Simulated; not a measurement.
Runs of the program on MgAu. Symmetry: Pm-3m, No. 221, cubic system. The conventional cell has a = 3.259 Å, b = 3.259 Å, c = 3.259 Å, α = 90.00°, β = 90.00°, γ = 90.00°. Around Au (site symmetry m-3m) lie 8 Mg at 2.82 Å. Around Mg (site symmetry m-3m) lie 8 Au at 2.82 Å.

```tsv
task	level	potentials or basis	spin	k mesh	cutoff (eV)	basis error allowed	pressure (GPa)	V0 of scaled cells (Å³/atom)	B0 (GPa)
band structure	LDA	all-electron LAPW, scalar-relativistic	off	8 × 8 × 8	207	0.001 eV/atom	-3.1	-	-
equation of state	r2SCAN	all-electron LAPW, scalar-relativistic	off	8 × 8 × 8	-	0.001 eV/atom	-	17.56	91
band structure	PBEsol	all-electron LAPW, relativistic spinors	SOC, no magnetisation	6 × 6 × 6	206	0.001 eV/atom	(c)	-	-
band structure	PBEsol	all-electron LAPW, non-relativistic	off	8 × 8 × 8	207	0.001 eV/atom	(a)	-	-
band structure	PBEsol	all-electron LAPW, inner shells corrected to Dirac's equation	off	8 × 8 × 8	206	0.001 eV/atom	0.3	-	-
band structure	r2SCAN	all-electron LAPW, scalar-relativistic	off	8 × 8 × 8	206	0.001 eV/atom	(b)	-	-
equation of state	LDA	all-electron LAPW, scalar-relativistic	off	8 × 8 × 8	-	0.001 eV/atom	-	16.74	101
equation of state	PBEsol	all-electron LAPW, scalar-relativistic	off	8 × 8 × 8	-	0.0005 eV/atom	-	17.35	91
```

Alike in all rows: cell as given; smearing fermi-dirac 0.05 eV.

Q: Estimate the missing entries.

A: (a) 12.0; (b) 1.3; (c) -0.4.

Caveats: the k mesh is thin for a metal, which can move the energy by tens of meV per atom (some runs); relativity is left out, which matters for the heavier elements (some runs).

Not every run made on this cell is shown here.

Wall-clock times with 2 atoms in the input: LDA band structure, 11 s; PBEsol band structure (2 runs), 9.1 to 13 s each; r2SCAN band structure, 13 s; LDA equation of state, 51 s; r2SCAN equation of state, 66 s; PBEsol equation of state, 77 s; PBEsol band structure with spin-orbit coupling, 2.6 min. They ran on one thread of various AMD EPYC and Arm Neoverse processors. Each time covers all that its run computed. The hosts were shared, so the times are rough. The program was a development build.
